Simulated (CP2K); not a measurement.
# SiO2 (P3_221) in CP2K: relaxation of the atoms with PBE

Aim: the relaxation of the atoms of SiO2 with PBE.

Program: CP2K 2026.2. These are calculated values, not measurements. Logs are shortened: lines on timing, memory, paths and dates and some standing lists are left out, and cuts for length are marked.

### 1 The crystal as given

Symmetry: P3_221, No. 154, trigonal system. Conventional cell: a = 4.917 Å, b = 4.917 Å, c = 5.432 Å, α = 90.00°, β = 90.00°, γ = 120.00°. Si (site symmetry 2) has 4 O at 1.61 to 1.62 Å as nearest neighbours. O (site symmetry 1) is surrounded by 2 Si at 1.61 to 1.62 Å.

The cell comes from a database or a generator and needn't be the stable form of this composition.

### 2 Relaxation of the atoms, PBE

sio2_relax.inp

```
&GLOBAL
  PROJECT sio2_relax
  RUN_TYPE GEO_OPT
  PRINT_LEVEL LOW
&END GLOBAL
&FORCE_EVAL
  METHOD QS
  STRESS_TENSOR ANALYTICAL
  &DFT
    BASIS_SET_FILE_NAME BASIS_MOLOPT_UZH
    POTENTIAL_FILE_NAME POTENTIAL_UZH
    &MGRID
      CUTOFF 600
      REL_CUTOFF 60
      NGRIDS 4
    &END MGRID
    &QS
      METHOD GPW
      EPS_DEFAULT 1.0E-10
      EXTRAPOLATION USE_PREV_P
    &END QS
    &KPOINTS
      SCHEME MONKHORST-PACK 5 5 4
      GAMMA_CENTERED T
    &END KPOINTS
    &SCF
      SCF_GUESS ATOMIC
      EPS_SCF 1.0E-6
      MAX_SCF 100
      ADDED_MOS 24
      CHOLESKY OFF
      EPS_EIGVAL 1.0E-7
      &DIAGONALIZATION ON
        ALGORITHM STANDARD
      &END DIAGONALIZATION
      &MIXING ON
        METHOD BROYDEN_MIXING
        ALPHA 0.4
        BETA 1.5
        NBUFFER 8
      &END MIXING
      &SMEAR ON
        METHOD FERMI_DIRAC
        ELECTRONIC_TEMPERATURE 580.23
      &END SMEAR
    &END SCF
    &XC
      &XC_FUNCTIONAL
        &GGA_X_PBE
        &END GGA_X_PBE
        &GGA_C_PBE
        &END GGA_C_PBE
      &END XC_FUNCTIONAL
    &END XC
    &PRINT
      &KPOINTS ON
      &END KPOINTS
      &MULLIKEN ON
        &EACH
          GEO_OPT 0
        &END EACH
        ADD_LAST NUMERIC
      &END MULLIKEN
      &MO ON
        ENERGIES T
        OCCUPATION_NUMBERS T
        &EACH
          QS_SCF 0
          GEO_OPT 0
        &END EACH
        ADD_LAST NUMERIC
      &END MO
    &END PRINT
  &END DFT
  &SUBSYS
    &CELL
      A 4.9165578074 0.0000000000 0.0000000000
      B -2.4582789037 4.2578639604 0.0000000000
      C 0.0000000000 0.0000000000 5.4316252501
      PERIODIC XYZ
    &END CELL
    &COORD
      SCALED
      Si  0.4687982300 0.0000000000 0.6666666667
      Si  0.5312017700 0.5312017700 0.0000000000
      Si  0.0000000000 0.4687982300 0.3333333333
      O   0.7314397900 0.1445383600 0.4521804000
      O   0.8554616400 0.5869014300 0.1188470667
      O   0.4130985700 0.2685602100 0.7855137333
      O   0.2685602100 0.4130985700 0.2144862667
      O   0.5869014300 0.8554616400 0.8811529333
      O   0.1445383600 0.7314397900 0.5478196000
    &END COORD
    &KIND Si
      BASIS_SET TZVP-MOLOPT-PBE-GTH-q4
      POTENTIAL GTH-PBE-q4
    &END KIND
    &KIND O
      BASIS_SET TZVP-MOLOPT-PBE-GTH-q6
      POTENTIAL GTH-PBE-q6
    &END KIND
    &PRINT
      &ATOMIC_COORDINATES ON
      &END ATOMIC_COORDINATES
      &CELL ON
      &END CELL
      &SYMMETRY ON
      &END SYMMETRY
    &END PRINT
  &END SUBSYS
  &PRINT
    &FORCES ON
    &END FORCES
    &STRESS_TENSOR ON
    &END STRESS_TENSOR
  &END PRINT
&END FORCE_EVAL
&MOTION
  &GEO_OPT
    OPTIMIZER BFGS
    MAX_ITER 40
    MAX_FORCE [eV*angstrom^-1] 0.03
    RMS_FORCE [eV*angstrom^-1] 0.03
    MAX_DR 1.0E-2
    RMS_DR 1.0E-2
  &END GEO_OPT
  &PRINT
    &TRAJECTORY ON
    &END TRAJECTORY
    &CELL ON
    &END CELL
    &FORCES ON
    &END FORCES
    &STRESS ON
    &END STRESS
    &RESTART OFF
    &END RESTART
    &RESTART_HISTORY OFF
    &END RESTART_HISTORY
  &END PRINT
&END MOTION
```

Potentials or basis: POTENTIAL_UZH Si GTH-PBE-q4, O GTH-PBE-q6; TZVP-MOLOPT-PBE-GTH basis.

Started as:

```bash
> OMP_NUM_THREADS=1 cp2k.psmp -i sio2_relax.inp -o sio2_relax.out
```

sio2_relax.out:

```text

 CP2K| version string:                                       CP2K version 2026.2
 CP2K| Input file name                                            sio2_relax.inp

 GLOBAL| Force Environment number                                              1
 GLOBAL| Basis set file name                                    BASIS_MOLOPT_UZH
 GLOBAL| Potential file name                                       POTENTIAL_UZH
 GLOBAL| MM Potential file name                                     MM_POTENTIAL
 GLOBAL| Coordinate file name                                      __STD_INPUT__
 GLOBAL| Method name                                                        CP2K
 GLOBAL| Project name                                                 sio2_relax
 GLOBAL| Run type                                                        GEO_OPT
 GLOBAL| FFT library                                                       FFTW3
 GLOBAL| Diagonalization library                                       ScaLAPACK
[... 7 lines left out ...]
 GLOBAL| CPU model name                                                  UNKNOWN

 CELL| Volume [angstrom^3]:                                           113.705829
 CELL| Vector a [angstrom]:       4.917     0.000     0.000   |a| =     4.916558
 CELL| Vector b [angstrom]:      -2.458     4.258     0.000   |b| =     4.916558
 CELL| Vector c [angstrom]:       0.000     0.000     5.432   |c| =     5.431625
 CELL| Angle (b,c), alpha [degree]:                                    90.000000
 CELL| Angle (a,c), beta  [degree]:                                    90.000000
 CELL| Angle (a,b), gamma [degree]:                                   120.000000
 CELL| Numerically orthorhombic:                                              NO
 CELL| Periodicity                                                           XYZ

 CELL_REF| Volume [angstrom^3]:                                       113.705829
 CELL_REF| Vector a [angstrom     4.917     0.000     0.000   |a| =     4.916558
 CELL_REF| Vector b [angstrom    -2.458     4.258     0.000   |b| =     4.916558
 CELL_REF| Vector c [angstrom     0.000     0.000     5.432   |c| =     5.431625
 CELL_REF| Angle (b,c), alpha [degree]:                                90.000000
 CELL_REF| Angle (a,c), beta  [degree]:                                90.000000
 CELL_REF| Angle (a,b), gamma [degree]:                               120.000000
 CELL_REF| Numerically orthorhombic:                                          NO
 CELL_REF| Periodicity                                                       XYZ
[... 10 lines left out ...]

  Total number of            - Atomic kinds:                                   2
                             - Atoms:                                          9
                             - Shell sets:                                     9
                             - Shells:                                        63
                             - Primitive Cartesian functions:                 42
                             - Cartesian basis functions:                    162
                             - Spherical basis functions:                    153

  Maximum angular momentum of- Orbital basis functions:                        2
                             - Local part of the GTH pseudopotential:          2
                             - Non-local part of the GTH pseudopotential:      2
[... 513 lines left out ...]
 OPT|
 OPT| RMS gradient                                                  0.0015060624
 OPT| Convergence limit for RMS gradient                            0.0005834072
 OPT| RMS gradient is converged                                               NO
 OPT| **************************************************************************
[... 396 lines left out ...]
 OPT| **************************************************************************
 OPT| Step number                                                              7
 OPT| Optimization method                                                   BFGS
 OPT| Total energy [hartree]                                     -108.4870188020
 OPT| Effective energy change [hartree]                            -0.0000009846
 OPT| Predicted energy change [hartree]                            -0.0000011164
 OPT| Scaling factor                                                0.0000000000
 OPT| Step size                                                     0.0024019000
 OPT| Trust radius                                                  0.4724315332
 OPT| Decrease in energy                                                     YES
 OPT|
 OPT| Maximum step size                                             0.0024019000
 OPT| Convergence limit for maximum step size                       0.0100000000
 OPT| Maximum step size is converged                                         YES
 OPT|
 OPT| RMS step size                                                 0.0013860764
 OPT| Convergence limit for RMS step size                           0.0100000000
 OPT| RMS step size is converged                                             YES
 OPT|
 OPT| Maximum gradient                                              0.0000166767
 OPT| Convergence limit for maximum gradient                        0.0005834072
 OPT| Maximum gradient is converged                                          YES
 OPT|
 OPT| RMS gradient                                                  0.0000087669
 OPT| Convergence limit for RMS gradient                            0.0005834072
 OPT| RMS gradient is converged                                              YES
 OPT| **************************************************************************

 *******************************************************************************
 ***                    GEOMETRY OPTIMIZATION COMPLETED                      ***
 *******************************************************************************

 write_final_structure: Optimization converged, writing XYZ file gladly:
  sio2_relax-FINAL-1_7.xyz

 write_final_structure: Optimization converged, writing CIF file gladly:
  sio2_relax-FINAL-1_7.cif

 write_final_structure: Done!

                    Reevaluating energy at the minimum

 Extrapolation method: previous_p

 Number of electrons:                                                         48
 Number of occupied orbitals:                                                 24
 Number of molecular orbitals:                                                48
[... 779 lines left out ...]
 MO|     47               0.799918              21.766874               0.000000
 MO|     48               0.864065              23.512409               0.000000
 MO| Sum:                                                              48.000000
 MO| E(Fermi):            0.106522 a.u.          2.898614 eV

 [... the levels of further k-points ...]

 !-----------------------------------------------------------------------------!
                     Mulliken Population Analysis

 #  Atom  Element  Kind  Atomic population                           Net charge
       1     Si       1          2.756123                              1.243877
       2     Si       1          2.756145                              1.243855
       3     Si       1          2.756117                              1.243883
       4     O        2          6.621928                             -0.621928
       5     O        2          6.621936                             -0.621936
       6     O        2          6.621936                             -0.621936
       7     O        2          6.621943                             -0.621943
       8     O        2          6.621935                             -0.621935
       9     O        2          6.621937                             -0.621937
 # Total charge                             48.000000                  0.000000

 !-----------------------------------------------------------------------------!

 ENERGY| Total FORCE_EVAL ( QS ) energy [hartree]           -108.487018801991084
```

Run time: 7.2 min. Hardware: 1 thread of Arm Neoverse V2, shared host; peak memory 0.73 GiB.

What came out:

```yaml
Free_energy: -2952.0819 eV
Energy_gained_by_relaxing: 4.2 meV/atom
Ionic_steps: 9
Pressure_after_relaxing: 0.9 GPa
Band_gap_on_the_k_mesh: 5.77 eV, indirect (least direct gap 6.04 eV)
Mulliken_charges: Si +1.24; O -0.62 e
```

The path:
```csv
step,energy change (eV),largest force (eV/Å)
1,0.0000,0.2679
2,-0.0129,0.1600
3,-0.0256,0.0932
4,-0.0303,0.1613
5,-0.0343,0.0722
6,-0.0368,0.0399
7,-0.0376,0.0072
8,-0.0376,0.0010
9,-0.0376,0.0010
```

Final structure:
```xyz
9
Lattice="4.9166 0.0000 0.0000 -2.4583 4.2579 0.0000 0.0000 0.0000 5.4316" Properties=species:S:1:pos:R:3 pbc="T T T"
Si    2.2903    0.0000    3.6211
Si    1.3132    2.2745    0.0000
Si   -1.1451    1.9834    1.8105
O     3.2280    0.5770    2.4188
O     2.8028    2.5071    0.6083
O     1.3440    1.1738    4.2294
O     0.3446    1.7508    1.2022
O     0.7698    3.6809    4.8233
O    -1.1143    3.0840    3.0128
```

Caveat: Mulliken charges move with the basis; an odd mesh through Γ misses points on the zone boundary, where band edges often lie; the basis of atomic orbitals isn't converged, which shifts pressures, moduli and gaps.
